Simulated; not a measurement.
One structure, 3 elements: MoS2, MoSe2, Te2Mo

Plane-wave DFT with scalar-relativistic PAW potentials, cutoff 420 eV, Γ-centred meshes chosen by cell and gap, Gaussian smearing with energies taken to zero width. Every cell was relaxed (cell and atoms) in a run of its own, within the symmetry of its start. Functional: PBE+D3(BJ).

All members share space group P6_3/mmc and the same sites; only the element on one set of sites changes (S, Se, Te). Members needn't be the stable form of their composition. Energies over the elements, where given, are against the elements' standard states in the same functional (H₂, N₂, O₂ and halogens uncorrected, Hg as a solid). The first member:

Space group P6_3/mmc (No. 194). a = 3.149 Å, b = 3.149 Å, c = 12.093 Å, α = 90.00°, β = 90.00°, γ = 120.00°
```csv
atom,site,symmetry,x,y,z
Mo,2c,-6m2,0.6667,0.3333,0.7500
S,4f,3m.,0.3333,0.6667,0.8795
```

| compound | V (Å³/atom) | a (Å) | c (Å) | gap on mesh (eV) |
| --- | --- | --- | --- | --- |
| MoS2 | 17.31 | 3.149 | 12.093 | 0.79 |
| Te2Mo | 24.19 | 3.497 | 13.702 | 0.65 |

Question: Predict the member with Se.

Answer: V (Å³/atom) 19.74, a (Å) 3.277, c (Å) 12.734, gap on mesh (eV) 0.77. Interpolating linearly in period between S and Te would give 20.75 Å³/atom (5.1 % too large) and a gap of 0.72 eV. Over the whole series the volume grows at each step down the group; the gap narrows. The p levels of the anion rise down the group and lift the valence band, the usual cause of such narrowing.

Spin-orbit coupling is left out, which matters for the bands of heavy elements. An atom lies near a switch of its D3 coefficient C6 between reference coordination numbers, so the dispersion energy changes steeply there and can make or shift the minimum.

Run times: 3 timed runs behind this (PBE+D3(BJ) cell relaxation; inputs of 6 to 12 atoms) took 12 to 32 s of wall time each, on 1 to 2 threads of various Intel Xeon processors. Launch command of the longest: `dft run input.yaml --threads 2 --pin off --max-ram 5120MiB --backend cpu --events-out ev --progress --plain --runs-dir out`. The hosts were shared, so the times are rough. The program was a development build.
